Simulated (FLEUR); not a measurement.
CsAu: equation of state with PBE

The system is CsAu.

```
Au Cs
1.0
     4.25800    0.00000    0.00000
     0.00000    4.25800    0.00000
     0.00000    0.00000    4.25800
Au Cs
1 1
Cartesian
  0.0000 0.0000 0.0000
  2.1290 2.1290 2.1290
```

```json
{"Program": "FLEUR MaX-R8.1 (later development tree)", "Task": "equation of state", "Functional": "PBE", "Potentials or basis": "all-electron", "Basis": "FLAPW", "Kmax": "3.8 1/bohr", "k mesh": "6 × 6 × 6", "Occupations": "fermi-dirac, width 0.05 eV", "Spin": "no spin polarisation"}
```

| Quantity | Value |
| --- | --- |
| Equilibrium volume | 41.90 Å³/atom (rough: see the caveat) |
| Bulk modulus | 9.5 GPa (rough) |

Energy against volume, from the lowest point:
| volume (Å³/atom) | energy (meV/atom) |
| --- | --- |
| 36.284 | 30.00 |
| 37.056 | 21.08 |
| 37.828 | 14.00 |
| 38.600 | 8.48 |
| 39.372 | 4.50 |
| 40.144 | 1.64 |
| 40.916 | 0.00 |

Caveat: the minimum lies near or beyond the end of the volumes run. The run has no spin-orbit coupling, so splittings on Au, Cs are missing.
